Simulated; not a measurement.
Runs of the program on AlIr. The structure is cubic, space group Pm-3m (No. 221). Conventional cell: a = 2.995 Å, b = 2.995 Å, c = 2.995 Å, α = 90.00°, β = 90.00°, γ = 90.00°. Ir (site symmetry m-3m) is surrounded by 8 Al at 2.59 Å. Al (site symmetry m-3m) has 8 Ir at 2.59 Å as nearest neighbours. The cell comes from a database or a generator and needn't be the stable form of this composition.

```csv
level,cutoff (eV),gap on the mesh (eV),pressure (GPa)
LDA,420,1.09,(b)
PBE0,420,2.18,-3.4
r2SCAN,500,1.24,(a)
PBEsol,420,1.12,-2.1
r2SCAN0,500,2.29,-6.9
HSE06,420,(c),-3.5
```

Alike in all rows: task projected density of states; potentials or basis built-in PAW; no spin polarisation; cell as given; k mesh 5 × 5 × 5; smearing fermi-dirac 0.05 eV.

Task: Fill in the values left out.

Result: (a) -1.3; (b) -7.1; (c) 1.54.

Caveats: odd divisions of the mesh miss points on the zone boundary, where band edges often lie, so the gap on the mesh can be too wide; spin-orbit coupling is left out, which moves the levels of the heavy elements; the PAW data sets come from PBE, with cores solved anew for the run's functional, which leaves a small shift of forces and pressure; the density of states is complete only up to the lowest level of the last band computed; the thresholds are loose for stress (some runs).

A k mesh can miss the band edges, and the runs leave out spin-orbit coupling on Ir.

Cost: 6 timed runs behind this (inputs of 2 atoms) took 0.31 to 4.8 s of wall time each (median 2.1 s), on 2 threads of AMD EPYC 9R45 (Zen 5). Launch command: `dft run input.yaml --threads 2 --pin off --max-ram 5632MiB --backend cpu --events-out ev --progress --plain --runs-dir out`. The hosts were shared, and the program was a development build.
